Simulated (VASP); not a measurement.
Set up this calculation in VASP 6.6.1, as the native input.

```yaml
Task: single point
Functional: PBE
Potentials_or_basis: VASP PAW PBE potentials, release 64 (Ba_sv, O)
Cutoff: 520 eV
k_mesh: 10 × 10 × 10
Occupations: gaussian, width 0.05 eV
Spin: no spin polarisation
Dipole_correction: no
Further_INCAR_settings: ALGO = Normal; EDIFF = 1e-07; NBANDS = 18
```

The structure of BaO2 lies in POSCAR:

```
BaO2
1.0
   -1.9173445679      1.9173445679      3.4618286095
    1.9173445679     -1.9173445679      3.4618286095
    1.9173445679      1.9173445679     -3.4618286095
Ba O
1 2
Direct
    0.0000000000      0.0000000000      0.0000000000
    0.3922837480      0.3922837480      0.0000000000
    0.6077162520      0.6077162520      0.0000000000
```

The input as run:

INCAR

```
SYSTEM = BaO2
  PREC = Accurate
  ENCUT = 520
  EDIFF = 1E-7
  ISMEAR = 0
  SIGMA = 0.05
  LREAL = .False.
  LASPH = .True.
  NELM = 100
  ALGO = Normal
  ISIF = 2
  LWAVE = .False.
  LCHARG = .True.
  GGA = PE
  LELF = .True.
  LVHAR = .True.
  NBANDS = 18
```

KPOINTS

```
regular mesh
0
Gamma
  10 10 10
  0 0 0
```

Potentials or basis: VASP PAW PBE potentials, release 64 (Ba_sv, O).

Command:

```sh
$ cat potpaw_PBE.64/Ba_sv/POTCAR potpaw_PBE.64/O/POTCAR > POTCAR
$ mpirun -np 1 vasp_std > vasp.out
```

Results of the run:

```
Pressure               : 1.9 GPa
Largest force          : 0.216 eV/Å
Band gap on the k mesh : 2.21 eV, direct
```

Caveat: spin-orbit coupling is left out, which moves the levels of the heavy elements.

Run time: 2.3 min on 1 thread of Intel(R) Xeon(R) Platinum 8488C (Sapphire Rapids), on a shared host, peak memory 0.26 GiB.
